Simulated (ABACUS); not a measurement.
Crystal: ScF3.

```
Sc F
1.0
     4.01245    0.00000    0.00000
     0.00000    4.01245    0.00000
     0.00000    0.00000    4.01245
Sc F
1 3
Direct
  0.00000 0.00000 0.00000
  0.00000 0.00000 0.50000
  0.00000 0.50000 0.00000
  0.50000 0.00000 0.00000
```

```yaml
Program: ABACUS 3.10.1
Task: single point
Functional: PBEsol
Potentials_or_basis: PseudoDojo NC SR 0.4.1 PBEsol standard
Cutoff: 1143 eV
Density_cutoff: 4572 eV
Basis: plane waves
k_mesh: 7 × 7 × 7
Occupations: fermi-dirac, width 0.05 eV
Spin: no spin polarisation
```

On this cell: pressure 0.3 GPa; largest force zero by symmetry; band gap on the k mesh 6.35 eV, indirect (least direct gap 6.86 eV).

The same run follows on a disturbed copy (atoms moved at random, drawn with an rms of 0.05 Å):

```
CELL_PARAMETERS angstrom
4.01245 0.00000 0.00000
0.00000 4.01245 0.00000
0.00000 0.00000 4.01245
ATOMIC_POSITIONS crystal
Sc 0.99737 0.99597 0.00862
F 0.00060 0.00148 0.51843
F 0.01268 0.51267 0.00044
F 0.49794 0.00562 0.99442
```

What does the disturbed cell give?

The energy moves by +10.7 meV/atom; pressure 0.7 GPa; largest force 0.702 eV/Å; band gap on the k mesh 6.37 eV, indirect (least direct gap 6.88 eV).

Forces in eV/Å, atoms in the order of the input:
```
Sc   0.031  0.576  0.304
F   -0.039  0.064 -0.605
F   -0.090 -0.683  0.135
F    0.098  0.043  0.167
```

Stress tensor (GPa, compression positive):
```
 0.31 -0.05  0.01
-0.05  1.18 -0.03
 0.01 -0.03  0.66
```

Caveats: an odd mesh through Γ misses points on the zone boundary, where band edges often lie.

Timing: of two timed runs behind this (PBEsol single point; inputs of 4 atoms), the shorter took 6.9 s of wall time and the longer 48 s, on 4 MPI ranks of Intel Xeon 6975P-C (Granite Rapids). Launch command: `OMP_NUM_THREADS=1 mpirun -np 4 abacus > log`. The hosts were shared with other jobs.
